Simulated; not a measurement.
# La3Te4 squeezed and stretched

A database entry relaxed whole under r2SCAN (I-43d):

```xyz
14
Lattice="-4.8630 4.8630 4.8630 4.8630 -4.8630 4.8630 4.8630 4.8630 -4.8630" Properties=species:S:1:pos:R:3 pbc="T T T"
La    3.6472    0.0000    2.4315
La    2.4315    3.6472    0.0000
La    1.2157    0.0000    7.2945
La    7.2945    1.2157    0.0000
La    0.0000    2.4315    3.6472
La    0.0000    7.2945    1.2157
Te    0.7263    0.7263    0.7263
Te   -1.7052    1.7052    6.5682
Te   -0.7263    4.1367    0.7263
Te    6.5682   -1.7052    1.7052
Te    0.7263   -0.7263    4.1367
Te    3.1578    3.1578    3.1578
Te    4.1367    0.7263   -0.7263
Te    1.7052    6.5682   -1.7052
```

The cell was scaled uniformly, its shape held, and the atoms relaxed at each volume with plane-wave PAW DFT (r2SCAN, 500 eV, 5×5×5 Γ-centred mesh, fermi-dirac occupations of width 0.100 eV; no spin, no spin-orbit coupling). One row is withheld.

```
volume (Å³/atom)  energy over the lowest (meV/atom)  pressure (GPa)
          30.886                               19.7            3.64
          31.543                                8.0            2.27
          32.201                                1.6            1.01
          32.858                                0.0           -0.04
          33.515                                2.7           -1.03
          34.172                                  ?               ?
          34.829                               18.9           -2.68
```

Question: Fit the pressures of the other rows to the third-order Birch-Murnaghan form.

Answer: With f = [(V₀/V)^(2/3) − 1]/2 and P = 3B₀f(1 + 2f)^(5/2)[1 + 3(B₀′ − 4)f/2], least squares gives V₀ = 32.82 Å³ an atom, B₀ = 51.9 GPa and B₀′ = 4.7; the rows miss the fit by 0.02 GPa. The slope of the energies differs from these pressures by 0.11 GPa, since they are taken to zero smearing while pressures follow the free energy.

Question: What does the withheld row hold?

Answer: The fit gives -1.90 GPa at 34.172 Å³; the run gave -1.90 GPa and 9.1 meV an atom.

Caveats: the shape of the cell was held; 0 K, fixed nuclei; the symmetry was kept, and this need not be the phase that is stable at 0 K; one mesh for all volumes; pressure is positive in compression.

Run times: 8 timed runs behind this (inputs of 14 atoms) took 69 s to 2 min of wall time each (median 76 s), on 4 threads of AMD EPYC 9R45 (Zen 5) or Intel Xeon Platinum 8488C (Sapphire Rapids). Launch command: `dft run input.yaml --threads 4 --pin off --max-ram 10240MiB --backend cpu --events-out ev --progress --plain --runs-dir out`. The hosts were shared, so the times are rough. The program was a development build.
